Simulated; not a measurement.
**Nuclear-site quantities of NbB$_{2}$ as the cell is scaled**

```
Nb B
1.0
     3.11000    0.00000    0.00000
    -1.55500    2.69334    0.00000
     0.00000    0.00000    3.27000
Nb B
1 2
Cartesian
  0.0000 0.0000 0.0000
  0.0000 1.7956 1.6350
  1.5550 0.8978 1.6350
```

Atoms are numbered in the order listed.

The cell is COD entry 1510778, as deposited and not checked against the literature; nothing was relaxed.

Spin polarisation is left out, and whether a magnetic state lies lower isn't shown here.

Theory: DFT, PBEsol, all-electron PAW with datasets made for the crystal, scalar-relativistic.

The runs use a Γ-centred 15×15×13 k mesh, Fermi–Dirac smearing of 0.08 eV, cutoff 320 eV (chosen by the program for this cell), no spin polarisation.

The contact density is the mean electron density over the nuclear volume; its changes follow the s electrons' response to bonding and compression. Changes below are taken from the unscaled cell, where it is 540079 e/Å³ at Nb1, 481.231 e/Å³ at B2.


| V/V(cell) | P (GPa) | Δρ(0) Nb1 (e/Å³) | Δρ(0) B2 (e/Å³) |
| --- | --- | --- | --- |
| 0.9800 | 5.1 | 0.66 | 0.04 |
| 0.9900 | 1.9 | ? | 0.02 |
| 1.0000 | -1.2 | 0.00 | 0.00 |
| 1.0100 | -4.1 | -0.32 | -0.02 |
| 1.0200 | -6.9 | -0.63 | -0.03 |
| 1.0400 | -12.0 | ? | -0.06 |
| 1.0600 | -16.7 | ? | -0.09 |

Q: Fill in "Δρ(0) Nb1 (e/Å³)" for the row "1.0400".

A: -1.25.

Q: What belongs in the row "1.0600", column "Δρ(0) Nb1 (e/Å³)"?

A: -1.84.

Q: Give the missing entry: row "0.9900", column "Δρ(0) Nb1 (e/Å³)".

A: 0.33.

The datasets are made afresh for each cell, so very small changes are uncertain.

Run times: 7 timed runs behind this (inputs of 3 atoms) took 15 to 21 s of wall time each (median 19 s), on one thread of Arm Neoverse V1 or Arm Neoverse V2. Launch command: `dft run input.yaml --threads 1 --pin off --max-ram 4096MiB --backend cpu --events-out ev --progress --plain --runs-dir out`. The hosts were shared, so the times are rough. The program was a development build.
